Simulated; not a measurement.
The system is YNiC2.

```
CELL_PARAMETERS angstrom
3.61052 0.00000 0.00000
0.00000 2.24280 2.99123
0.00000 -2.24280 2.99123
ATOMIC_POSITIONS crystal
Y 0.00000 0.00314 0.00314
Ni 0.50000 0.61343 0.61343
C 0.50000 0.15059 0.45584
C 0.50000 0.45584 0.15059
```

The cell is a database's computed one.

Base run:

```yaml
Program: an electronic-structure code
Functional: PBEsol
Potentials_or_basis: built-in PAW
Cutoff: "420 eV (not typed: the program's choice for these potentials)"
k_mesh: 6 × 6 × 6
Occupations: fermi-dirac, width 0.05 eV
Spin: collinear spin, ferromagnetic start
Starting_moments: "[0.0, 0.2, 0.0, 0.0] μB"
Fixed_moment: 0.2 μB
```

Its results: pressure -3.5 GPa; site moments Y +0.03; Ni +0.07; C +0.01 μB; largest force 0.149 eV/Å.

Q: The run is repeated on the same cell with these changes: fixed moment from 0.2 μB to 1.5 μB; moments at the start from [0.0, 0.2, 0.0, 0.0] to [0.0, 1.5, 0.0, 0.0]. What comes out?

A: Pressure -1.1 GPa; site moments Y +0.20; Ni +0.56; C +0.06 μB; largest force 0.615 eV/Å.

Caveats: the total moment is fixed, so each spin has its own Fermi level; the PAW data sets come from PBE, with cores solved anew for the run's functional, which leaves a small shift of forces and pressure; the thresholds are loose for stress.

Timing: of two timed runs behind this (PBEsol single point; inputs of 4 atoms), the shorter took 6.9 s of wall time and the longer 9.3 s, on 2 threads of Intel Xeon Platinum 8375C (Ice Lake). Launch command: `dft run input.yaml --threads 2 --pin off --max-ram 5632MiB --backend cpu --events-out ev --progress --plain --runs-dir out`. The hosts were shared with other jobs. The program was a development build.
